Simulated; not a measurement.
## Li3SbS4, one structure, two calculations

Cell: a computed structure from the Materials Project (it need not be an observed phase), taken as it stands.

Space group Pmn2_1 (No. 31); a = 7.9603, b = 6.8495, c = 6.4136 Å.

| site | Wyckoff | site symmetry | x | y | z |
| --- | --- | --- | --- | --- | --- |
| Li1 | 2a | m.. | 0.0000 | 0.1562 | 0.5035 |
| Li2 | 4b | 1 | 0.2451 | 0.3251 | 0.9965 |
| Sb | 2a | m.. | 0.0000 | 0.8264 | 0.9953 |
| S9 | 2a | m.. | 0.0000 | 0.1484 | 0.1192 |
| S10 | 2a | m.. | 0.0000 | 0.8202 | 0.6290 |
| S11 | 4b | 1 | 0.2414 | 0.6650 | 0.1156 |

One atom of each set is listed.

First run. The numbers come from a DFT calculation (PBE, plane waves and PAW, scalar-relativistic, 420 eV cutoff, Γ-centred 4×4×5 k-points, Fermi–Dirac smearing 0.02 eV).

```
site  V_zz (10²¹ V/m²)     η
 Li1             0.043  0.55
 Li2            -0.032  0.47
  Sb              0.73  0.10
  S9              20.5  0.09
 S10              20.5  0.05
 S11              20.3  0.02
```

Second run. The same atoms and settings, except that the functional is r2SCAN and the cutoff is 500 eV.

**Question.** Given the first result, estimate the second.

**Answer.** 

```tsv
site	V_zz	η	change of V_zz
Li1	0.043	0.53	0.00
Li2	-0.032	0.49	0.00
Sb	0.75	0.16	+0.02
S9	20.4	0.08	-0.11
S10	20.4	0.05	-0.13
S11	20.2	0.02	-0.09
```

The largest change of V_zz is on S10, from 20.5 to 20.4. In per cent, |V_zz| changes by +2 on Sb, -1 to 0 on S (all sites that start above 0.5).

Without spin–orbit coupling (the program notes it for Sb) the gradients can shift by some per cent, and by up to a factor of two, as the program warns. With these PAW files V_zz is typically within 2 to 3 % of all-electron values, but misses above 10 % occur on Sb.
For the first run: The largest force is 0.3 eV/Å, so the atoms aren't at the calculated equilibrium and relaxing them would move these values.

Run times: of two timed runs behind this (inputs of 16 atoms), the shorter took 90 s of wall time and the longer 2.8 min, on one thread of Arm Neoverse V1. Launch command: `dft run input.yaml --threads 1 --pin off --max-ram 2560MiB --backend cpu --events-out ev --progress --plain --runs-dir out`. The hosts were shared, and the program was a development build.
